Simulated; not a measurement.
## Phonons of TlBiTe2 (R-3m)

```
Tl Bi Te
1.0
     2.25038    1.29926    7.69209
    -2.25038    1.29926    7.69209
     0.00000   -2.59851    7.69209
Tl Bi Te
1 1 2
Direct
  0.00000 0.00000 0.00000
  0.50000 0.50000 0.50000
  0.75696 0.75696 0.75696
  0.24304 0.24304 0.24304
```

Level of theory, where no other is named: PBEsol, all-electron LAPW, scalar-relativistic. k mesh 8×8×8, fixed occupations, basis error target 1 meV/atom. The cell was relaxed by PAW under this functional.

Atoms are displaced by 0.01 Å in the primitive cell, which gives the zone-centre modes alone. Negative values stand for unstable modes. The zone centre has no LO-TO term.

**Question.** Is the structure dynamically stable at these wave vectors?

**Answer.** Yes, no mode is unstable there; wave vectors off this mesh aren't tested.

**Question.** How do the optical zone-centre modes decompose, and which are active?

**Answer.** Point group -3m: Γ_opt = 2Eu + 2A2u + Eg + A1g.

| label | cm⁻¹ | activity | mostly |
| --- | --- | --- | --- |
| Eu | 48.4 | IR | Tl (68 %) |
| A2u | 51.5 | IR | Tl (63 %) |
| Eu | 64.4 | IR | Te (51 %) |
| Eg | 99.2 | Raman | Te (100 %) |
| A1g | 106.0 | Raman | Te (100 %) |
| A2u | 107.5 | IR | Bi (67 %) |

**Question.** How well do frozen-core PAW files reproduce these all-electron values?

**Answer.** With a cutoff of 420 eV and displacements of 0.0025 Å, the r.m.s. difference over the modes is 0.0 cm⁻¹; the largest difference is 64.5 (PAW) against 64.4 cm⁻¹ (LAPW).

**Question.** The cell is scaled evenly to 130.894 and 138.990 Å³ (from 134.942), with free atoms relaxed and the shape held, so these aren't the values under hydrostatic pressure. What are the mode Grüneisen parameters γ = −d ln ω/d ln V?

**Answer.** For the highest mode, 109.6 cm⁻¹ in the small cell and 105.2 in the large one give γ ≈ 0.68. From the change of the dynamical matrix on each mode:

```json
{"point": "Gamma", "cm⁻¹": "48.4", "γ": "3.31"}
{"point": "Gamma", "cm⁻¹": "51.5", "γ": "4.49"}
{"point": "Gamma", "cm⁻¹": "64.4", "γ": "2.71"}
{"point": "Gamma", "cm⁻¹": "99.2", "γ": "0.98"}
{"point": "Gamma", "cm⁻¹": "106.0", "γ": "1.02"}
{"point": "Gamma", "cm⁻¹": "107.5", "γ": "0.67"}
```

Keep in mind: no spin-orbit coupling on heavy atoms; zone-boundary modes aren't tested; the gap is tiny at this level, and band order or a closed gap can change these values; the frozen-core PAW files of the compared runs were fitted under PBE, their cores solved anew for this functional.

Of two of the runs behind this (PBEsol phonon), the shorter took 1.8 min of wall time and the longer 12 min, on one thread of Intel Xeon 6975P-C (Granite Rapids). Launch command: `dft run input.yaml --threads 1 --pin off --max-ram 3072MiB --backend cpu --events-out ev --progress --plain --runs-dir out`. The hosts were shared with other jobs. The program was a development build.
